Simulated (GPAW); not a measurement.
# SrC2 (R-3m) in GPAW: convergence with plane-wave cutoff (eV)

Aim: find how far plane-wave cutoff (eV) must go before the results for SrC2 settle, at PBE. This setting moves, with any that are tied to it; all else stays.

Everything below comes from runs of GPAW 26.7.0. Logs are shortened: lines on timing, memory, paths and dates and some standing lists are left out, and cuts for length are marked. The log counts tension as positive stress, the text compression.

## (1) Starting point

Symmetry: R-3m, No. 166, trigonal system. The conventional cell has a = 5.035 Å, b = 5.035 Å, c = 6.920 Å, α = 90.00°, β = 90.00°, γ = 120.00°. Sr (site symmetry -3m) has 8 C at 2.83 to 2.95 Å as nearest neighbours. C (site symmetry 3m) is surrounded by 1 C at 1.27 Å.

The cell comes from a database or a generator and needn't be the stable form of this composition.

## (2) With plane-wave cutoff (eV) 300

File run.py:

```python
from ase import Atoms
from ase.dft.bandgap import bandgap
from ase.io import write
from ase.units import GPa
from gpaw import GPAW, PW

atoms = Atoms(['Sr', 'C', 'C'],
              cell=[[2.5173255999, 1.4533786128, 2.3066623887],
                    [-2.5173255999, 1.4533786128, 2.3066623887],
                    [0.0, -2.9067572255, 2.3066623887]],
              scaled_positions=[[0.0, 0.0, 0.0],
                                [0.408442, 0.408442, 0.408442],
                                [0.591558, 0.591558, 0.591558]],
              pbc=True)

calc = GPAW(mode=PW(300),
            xc='PBE',
            kpts={'size': (6, 6, 6), 'gamma': True},
            occupations={'name': 'fermi-dirac', 'width': 0.05},
            nbands=19,
            convergence={'density': 1e-05, 'energy': 1e-05},
            maxiter=100,
            txt='gpaw.txt')
atoms.calc = calc
energy = atoms.get_potential_energy()
forces = atoms.get_forces()
stress = atoms.get_stress()
calc.write('gs.gpw')
write('result.traj', atoms)
print(f'Energy: {energy:.6f} eV')
print('Forces (eV/A):')
print(forces.round(4))
print('Stress (GPa):', (stress / GPa).round(3))
print('Fermi level:', round(calc.get_fermi_level(), 4), 'eV')
print(f'Gap: {bandgap(calc)[0]:.4f} eV, direct: {bandgap(calc, direct=True)[0]:.4f} eV')
```

Potentials or basis: GPAW PAW data sets (gpaw-data 1.2.1), pw.

The run is started by

```bash
OMP_NUM_THREADS=1 python run.py
```

It took 7.7 s on 1 thread of Arm Neoverse V1, shared host; peak memory 0.13 GiB.

What came out:

| Property | Result |
| --- | --- |
| Free energy | -18.3301 eV |
| Pressure | -13.3 GPa |
| Largest force | 1.203 eV/Å |
| Band gap on the k mesh | 1.81 eV, indirect (least direct gap 2.56 eV) |

## (3) With plane-wave cutoff (eV) 350

run.py, as its differences from that of step 2:

```diff
@@ -15,3 +15,3 @@
 
-calc = GPAW(mode=PW(300),
+calc = GPAW(mode=PW(350),
             xc='PBE',
```

Potentials or basis: GPAW PAW data sets (gpaw-data 1.2.1), pw.

The run is started by

```bash
OMP_NUM_THREADS=1 python run.py
```

Run time: 12 s. Hardware: 1 thread of Arm Neoverse V1, shared host; peak memory 0.13 GiB.

Results:

- Free energy: -19.1320 eV
- Pressure: -6.7 GPa
- Largest force: 0.398 eV/Å
- Band gap on the k mesh: 1.82 eV, indirect (least direct gap 2.58 eV)

## (4) With plane-wave cutoff (eV) 400

run.py, as its differences from that of step 3:

```diff
@@ -15,3 +15,3 @@
 
-calc = GPAW(mode=PW(350),
+calc = GPAW(mode=PW(400),
             xc='PBE',
```

The run is started by

```bash
OMP_NUM_THREADS=1 python run.py
```

Wall time 13 s (1 thread of Arm Neoverse V1, shared host); peak memory 0.14 GiB.

What came out:

- Free energy: -19.4542 eV
- Pressure: -3.0 GPa
- Largest force: 0.020 eV/Å
- Band gap on the k mesh: 1.83 eV, indirect (least direct gap 2.58 eV)

## (5) With plane-wave cutoff (eV) 500

run.py, as its differences from that of step 4:

```diff
@@ -15,3 +15,3 @@
 
-calc = GPAW(mode=PW(400),
+calc = GPAW(mode=PW(500),
             xc='PBE',
```

The run is started by

```bash
OMP_NUM_THREADS=1 python run.py
```

It took 12 s on 1 thread of Arm Neoverse V1, shared host; peak memory 0.15 GiB.

What came out:

```yaml
Free_energy: -19.6087 eV
Pressure: -0.4 GPa
Largest_force: 0.114 eV/Å
Band_gap_on_the_k_mesh: 1.83 eV, indirect (least direct gap 2.58 eV)
```

## (6) With plane-wave cutoff (eV) 600

run.py, as its differences from that of step 5:

```diff
@@ -15,3 +15,3 @@
 
-calc = GPAW(mode=PW(500),
+calc = GPAW(mode=PW(600),
             xc='PBE',
```

Potentials or basis: GPAW PAW data sets (gpaw-data 1.2.1), pw.

The run is started by

```bash
OMP_NUM_THREADS=1 python run.py
```

Run time: 19 s. Hardware: 1 thread of Arm Neoverse V1, shared host; peak memory 0.16 GiB.

The run converged. Its results:

| Property | Result |
| --- | --- |
| Free energy | -19.6221 eV |
| Pressure | -0.1 GPa |
| Largest force | 0.111 eV/Å |
| Band gap on the k mesh | 1.83 eV, indirect (least direct gap 2.58 eV) |

## (7) With plane-wave cutoff (eV) 700

run.py, as its differences from that of step 6:

```diff
@@ -15,3 +15,3 @@
 
-calc = GPAW(mode=PW(600),
+calc = GPAW(mode=PW(700),
             xc='PBE',
```

The run is started by

```bash
OMP_NUM_THREADS=1 python run.py
```

Wall time 23 s (1 thread of Arm Neoverse V1, shared host); peak memory 0.17 GiB.

The run converged. Its results:

| Item | Value |
| --- | --- |
| Free energy | -19.6298 eV |
| Pressure | -0.2 GPa |
| Largest force | 0.112 eV/Å |
| Band gap on the k mesh | 1.83 eV, indirect (least direct gap 2.58 eV) |

## (8) With plane-wave cutoff (eV) 800

run.py, as its differences from that of step 7:

```diff
@@ -15,3 +15,3 @@
 
-calc = GPAW(mode=PW(700),
+calc = GPAW(mode=PW(800),
             xc='PBE',
```

The run is started by

```bash
OMP_NUM_THREADS=1 python run.py
```

Run time: 23 s. Hardware: 1 thread of Arm Neoverse V1, shared host; peak memory 0.18 GiB.

The run converged. Its results:

- Free energy: -19.6418 eV
- Pressure: -0.3 GPa
- Largest force: 0.119 eV/Å
- Band gap on the k mesh: 1.83 eV, indirect (least direct gap 2.58 eV)

## (9) With plane-wave cutoff (eV) 1000

run.py, as its differences from that of step 8:

```diff
@@ -15,3 +15,3 @@
 
-calc = GPAW(mode=PW(800),
+calc = GPAW(mode=PW(1000),
             xc='PBE',
```

Potentials or basis: GPAW PAW data sets (gpaw-data 1.2.1), pw.

The run is started by

```bash
OMP_NUM_THREADS=1 python run.py
```

Wall time 39 s (1 thread of Arm Neoverse V1, shared host); peak memory 0.21 GiB.

It converged, with:

- Free energy: -19.6596 eV
- Pressure: -0.2 GPa
- Largest force: 0.137 eV/Å
- Band gap on the k mesh: 1.83 eV, indirect (least direct gap 2.58 eV)

## (10) With plane-wave cutoff (eV) 1200

run.py, as its differences from that of step 9:

```diff
@@ -15,3 +15,3 @@
 
-calc = GPAW(mode=PW(1000),
+calc = GPAW(mode=PW(1200),
             xc='PBE',
```

Potentials or basis: GPAW PAW data sets (gpaw-data 1.2.1), pw.

The run is started by

```bash
OMP_NUM_THREADS=1 python run.py
```

gpaw.txt:

```text
__  _  _
 | _ |_)|_||  |
 |__||  | ||/\| - 26.7.0

Input parameters:
  mode=PW(ecut=1200.0),
  convergence={'density': 1e-05, 'energy': 1e-05},
  kpts=MonkhorstPack(size=(6, 6, 6), gamma=True),
  maxiter=100,
  nbands=19,
  occupations=Occupations(name='fermi-dirac', width=0.05),
  xc=XC(name='PBE')

Diagonalizing LCAO Hamiltonian
Converting LCAO to pw mode

       C

       C

       Sr

Atoms  # Å, Bohr magnetons
|   | symbol |         x |        y |        z |    initial magnetic moments |
|---|--------|-----------|----------|----------|-----------------------------|
| 0 |     Sr |  0.000000 | 0.000000 | 0.000000 | ( 0.0000,  0.0000,  0.0000) |
| 1 |      C |  0.000000 | 0.000000 | 2.826413 | ( 0.0000,  0.0000,  0.0000) |
| 2 |      C | -0.000000 | 0.000000 | 4.093574 | ( 0.0000,  0.0000,  0.0000) |

Unit cell  # Å
| periodic |         x |         y |        z |  lengths |    angles |
|----------|-----------|-----------|----------|----------|-----------|
|      yes |  2.517326 |  1.453379 | 2.306662 | 3.710785 | 85.434483 |
|      yes | -2.517326 |  1.453379 | 2.306662 | 3.710785 | 85.434483 |
|      yes |  0.000000 | -2.906757 | 2.306662 | 3.710785 | 85.434483 |

Number of symmetries: 12
Symmetry operations  # r_c * U_cc + t_c -> r_c
|    | kind |            matrix            |
|----|------|------------------------------|
|  0 |  E   |  1, 0, 0,  0, 1, 0,  0, 0, 1 |
|  1 |  σ   |  1, 0, 0,  0, 0, 1,  0, 1, 0 |
|  2 |  σ   |  0, 1, 0,  1, 0, 0,  0, 0, 1 |
|  3 |  C3  |  0, 1, 0,  0, 0, 1,  1, 0, 0 |
|  4 |  C3  |  0, 0, 1,  1, 0, 0,  0, 1, 0 |
|  5 |  σ   |  0, 0, 1,  0, 1, 0,  1, 0, 0 |
|  6 |  C2  |  0, 0,-1,  0,-1, 0, -1, 0, 0 |
|  7 |  S6  |  0, 0,-1, -1, 0, 0,  0,-1, 0 |
|  8 |  S6  |  0,-1, 0,  0, 0,-1, -1, 0, 0 |
|  9 |  C2  |  0,-1, 0, -1, 0, 0,  0, 0,-1 |
| 10 |  C2  | -1, 0, 0,  0, 0,-1,  0,-1, 0 |
| 11 |  i   | -1, 0, 0,  0,-1, 0,  0, 0,-1 |

BZ-sampling:
  Number of BZ points: 216
  Number of IBZ points: 32

  Monkhorst-Pack size: [6, 6, 6]
[... 101 lines left out ...]
  Old densities: 10
  SVD Regularization: 0.005
  Good broyden scale: 1.0
  Trust region scale: 1.0
  Backstep threshold: 4.0
  History deletion threshold: 6.0
  Fourier metric: weight=20.0, sigma=0.015

occupation numbers:
  Fermi-Dirac:
    width: 0.0500  # eV

poisson solver:
  ecut: 9600.0  # eV

xc functional:
  name: PBE with 2 nearest neighbor stencil

convergence criteria:
- Maximum integral of absolute [dens]ity change: 1e-05 electrons / valence electron
- Maximum [total energy] change in last 3 cyles: 1e-05 eV / valence electron
- Maximum integral of absolute [eigenst]ate change: 4e-08 eV^2 / valence electron
maximum number of iterations: 100

SCF iterations
|iter     | |      energy | eigst |  dens |
|---------|-|-------------|-------|-------|
|iter:   1| |  -21.939831 | +0.26 |       |
|iter:   2| |  -21.459561 | -1.84 | -0.90 |
|iter:   3| |  -19.667291 | -1.00 | -0.94 |
|iter:   4| |  -19.662590 | -2.85 | -1.59 |
|iter:   5| |  -19.665480 | -3.39 | -1.93 |
|iter:   6| |  -19.665581 | -4.90 | -2.82 |
|iter:   7| |  -19.665602c| -5.87 | -3.35 |
|iter:   8| |  -19.665602c| -7.70c| -4.32 |
|iter:   9| |  -19.665602c| -7.62c| -4.86 |
|iter:  10| |  -19.665602c| -8.64c| -5.72c|

Converged in 10 steps
Energy contributions relative to reference atoms: (reference = -88552.026239)

Energy contributions:
  Kinetic:          16.662430
  Coulomb:         -15.332748
  Zero:             -0.194565
  External:          0.000000
  Xc:              -20.800719
  Entropy:          -0.000000
  Spinorbit:         0.000000
  ----------------------------
  Free energy:     -19.665602
  Extrapolated:    -19.665602

dipole moment: (0.000000, -0.000000, -27.162183)  # |e|*Ang

Fermi level: 5.504
Eigenvalues  # (at kpt = [0.000, 0.000, 0.000])
| band index |      eig [eV] | occ [0-2] |
|------------|---------------|-----------|
|          0 |       -29.381 |     2.000 |
|          1 |       -11.280 |     2.000 |
|          2 |       -11.280 |     2.000 |
|          3 |       -11.181 |     2.000 |
|          4 |        -8.191 |     2.000 |
|          5 |         2.096 |     2.000 |
[... 9 lines left out ...]
|         15 |        14.085 |     0.000 |
|         16 |        14.085 |     0.000 |
|        ... |               |           |
|         18 |        19.174 |     0.000 |

Gap: 1.826 eV
Transition (v -> c):
  (s=0, k=23, n=8, [0.50, 0.33, -0.33]) -> (s=0, k=0, n=9, [0.00, 0.00, 0.00])
Direct/indirect transitions are different
Direct gap: 2.581 eV
Transition at: (s=0, k=0, n=8, [0.00, 0.00, 0.00])

Forces  # eV/Ang
|        x |        y |        z |
|----------|----------|----------|
| -0.00000 |  0.00000 |  0.00000 |  # Sr   0
|  0.00000 |  0.00000 |  0.13792 |  # C    1
| -0.00000 | -0.00000 | -0.13792 |  # C    2

Stress tensor  # eV/Ang^3
|         x |         y |         z |
|-----------|-----------|-----------|
|  0.000325 |  0.000000 | -0.000000 |
|  0.000000 |  0.000325 | -0.000000 |
| -0.000000 | -0.000000 |  0.001546 |

# Writing to gs.gpw (mode='')
```

stdout:

```text
Energy: -19.665602 eV
Forces (eV/A):
[[-0.      0.      0.    ]
 [ 0.      0.      0.1379]
 [-0.     -0.     -0.1379]]
Stress (GPa): [ 0.052  0.052  0.248 -0.    -0.     0.   ]
Fermi level: 5.5041 eV
Gap: 1.8262 eV, direct: 2.5809 eV
```

Wall time 48 s (1 thread of Arm Neoverse V1, shared host); peak memory 0.24 GiB.

What came out:

| Quantity | Value |
| --- | --- |
| Free energy | -19.6656 eV |
| Pressure | -0.1 GPa |
| Largest force | 0.138 eV/Å |
| Band gap on the k mesh | 1.83 eV, indirect (least direct gap 2.58 eV) |

## (11) Summary

| plane-wave cutoff (eV) | energy less the tightest run, at zero smearing (meV/atom) | pressure (GPa) | largest force (eV/Å) | gap on the mesh (eV) | SCF cycles | CPU time (s) | peak memory (GiB) |
| --- | --- | --- | --- | --- | --- | --- | --- |
| 300 | 445.17 | -13.26 | 1.203 | 1.806 | 10 | 7.7 | 0.13 |
| 350 | 177.87 | -6.69 | 0.398 | 1.816 | 10 | 12 | 0.13 |
| 400 | 70.47 | -3.02 | 0.020 | 1.827 | 10 | 13 | 0.14 |
| 500 | 18.98 | -0.44 | 0.114 | 1.826 | 10 | 12 | 0.15 |
| 600 | 14.49 | -0.11 | 0.111 | 1.826 | 10 | 19 | 0.16 |
| 700 | 11.93 | -0.20 | 0.112 | 1.826 | 10 | 23 | 0.17 |
| 800 | 7.92 | -0.26 | 0.119 | 1.826 | 10 | 23 | 0.18 |
| 1000 | 2.00 | -0.19 | 0.137 | 1.826 | 10 | 39 | 0.21 |
| 1200 | 0.00 | -0.12 | 0.138 | 1.826 | 10 | 48 | 0.24 |

Against the tightest run, the pressure stays within 0.1 GPa from 1000 on; the largest force stays within 0.005 eV/Å from 1000 on; the gap on the mesh stays within 0.01 eV from 400 on. Not settled before the last step: the energy (to 1 meV/atom). The tightest run that finished is the yardstick and may itself not be fully converged.
